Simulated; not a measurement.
**SnTe: the effect of functional**

Crystal: SnTe.

```xyz
2
Lattice="0.0000 3.6820 3.6820 3.6820 0.0000 3.6820 3.6820 3.6820 0.0000" Properties=species:S:1:pos:R:3 pbc="T T T"
Te    1.8410    1.8410    1.8410
Sn    0.0000    0.0000    0.0000
```

Measurements of this composition are mostly on another form, of space group No. 225.

The cell isn't the ideal one: volume scaled by 1.06.

Alike in all runs:

- Program: an electronic-structure code
- Task: single point
- Potentials or basis: all-electron LAPW, scalar-relativistic
- Basis error allowed: 0.001 eV/atom
- k mesh: 7 × 7 × 7
- Occupations: fermi-dirac, width 0.05 eV
- Spin: no spin polarisation

Question: One run gave: gap on the mesh 0.41 eV; pressure -2.5 GPa. Which functional did it use?
A. PBEsol
B. LDA
C. r2SCAN

Answer: A.

```csv
functional,cutoff,gap on the mesh (eV),pressure (GPa)
LDA,180 eV (chosen from the basis error),0.38,-3.2
PBEsol,179 eV (chosen from the basis error),0.41,-2.5
r2SCAN,179 eV (chosen from the basis error),0.54,-1.8
```

Caveats: spin-orbit coupling is left out, which moves the levels of the heavy elements; an odd mesh through Γ misses points on the zone boundary, where band edges often lie.

Runs at the PBE level aren't shown here.

Wall-clock times with 2 atoms in the input: PBEsol single point, 10 s; LDA single point, 13 s; r2SCAN single point, 15 s. They ran on one thread of Intel Xeon Platinum 8375C (Ice Lake). This isn't a like-for-like benchmark. The hosts were shared with other jobs. The program was a development build.
